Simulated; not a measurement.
## Is this Sc2Al structure stable?

It was relaxed at this level from a Materials Project cell.

These are results of DFT PBE, scalar-relativistic, plane waves, PAW, not measurements. The final run on the 6-atom cell used 420 eV, a Γ-centred 12×12×6 mesh, 0.10 eV smearing and no spin polarisation.

```yaml
crystal:
  lattice:
    - [4.89866, 0.00000, 0.00000]
    - [-2.44933, 4.24236, 0.00000]
    - [0.00000, 0.00000, 6.15976]
  atoms:
    - { symbol: Sc, position: [0.00000, 0.00000, 0.00000] }
    - { symbol: Sc, position: [0.00000, 0.00000, 0.50000] }
    - { symbol: Sc, position: [0.33333, 0.66667, 0.75000] }
    - { symbol: Sc, position: [0.66667, 0.33333, 0.25000] }
    - { symbol: Al, position: [0.33333, 0.66667, 0.25000] }
    - { symbol: Al, position: [0.66667, 0.33333, 0.75000] }
```

Formation energies are uncorrected and refer to the elements' standard structures at the same level.

**Question.** These tests were run: energy against the elements; random kick, then relaxation without symmetry; phonons on a 2×2×1 q mesh; elastic tensor. What do they show?

**Answer.**

```json
{"test": "energy against the elements", "result": "−0.35 eV/atom"}
{"test": "random kick, then relaxation without symmetry", "result": "returns"}
{"test": "phonons on a 2×2×1 q mesh", "result": "no imaginary mode on the mesh"}
{"test": "elastic tensor", "result": "least eigenvalue 39 GPa"}
```

It fails none of these tests. Competing phases weren't compared here.

The kick test ran on a coarse mesh. The run for the phonons used a 12×12×6 k mesh and Fermi–Dirac smearing of 0.15 eV. The run for the elastic tensor used a 12×12×6 k mesh and Fermi–Dirac smearing of 0.15 eV.

Wall-clock times, where recorded: PBE single point (2 runs, 6 atoms), 4.2 to 15 s each; PBE cell relaxation (6 atoms), 48 s; PBE elastic-constant run (6 atoms), 13 min; PBE phonon run, 37 min. They ran on one thread of Intel Xeon Platinum 8488C (Sapphire Rapids). Launch command: `dft run input.yaml --threads 1 --pin off --max-ram 2560MiB --backend cpu --events-out ev --progress --plain --runs-dir out`. Each time covers all that its run computed. The hosts were shared with other jobs. The program was a development build.
